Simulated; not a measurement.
**GaNi: strain energy, fitted**

GaNi, Pm-3m, a = 2.918 Å. The structure is a Materials Project entry; whether it is the stable form wasn't checked. The program: PBE, PAW, 420 eV, Γ-centred 14×14×14 mesh on 2 atoms, Gaussian smearing 0.10 eV; no spin polarisation. Series: shear of c along a, cell held, atoms fixed by symmetry; x is the strain in per cent (engineering shear). y is the free energy over the unstrained cell, V0 = 12.424 Å³/atom. Symmetry makes y even in x.

```
x (%) y (meV/atom)
  0.0          0.00
  2.0          1.12
  4.0          4.61
  6.0         10.61
  8.0         19.13
 12.0             ?
```

Task: Fit y = c2 x² + c4 x⁴ to the other rows, turn c2 into a modulus, and predict the missing energy.

Result: Least squares on the rows shown. y = 0.28716 x² + 0.00018553 x⁴. In eV per unit strain² c2 is 2.872; this is the shear stiffness (E = ½ C V0 γ²): 2 × 2.872 × 160.2 / (12.424) = 74 GPa. At x = 12.0 the fit asked for gives 45.20 meV/atom. The run gave 43.01 meV/atom, so the fit is 2.19 meV/atom too high, 5.1 % of the span of the series, against an rms of 0.03 meV/atom on the fitted rows. The row lies outside the fitted range. With a term in x⁶ added, a fit to the same known rows predicts 39.65 meV/atom, which misses by about as much or more on the other side: the known rows don't fix the higher terms.

Cost: 6 of the runs behind this (PBE single point; inputs of 2 atoms) needed 2.1 to 8.8 s of wall time each (median 8.5 s), on one thread (processor not recorded). The program was a development build.
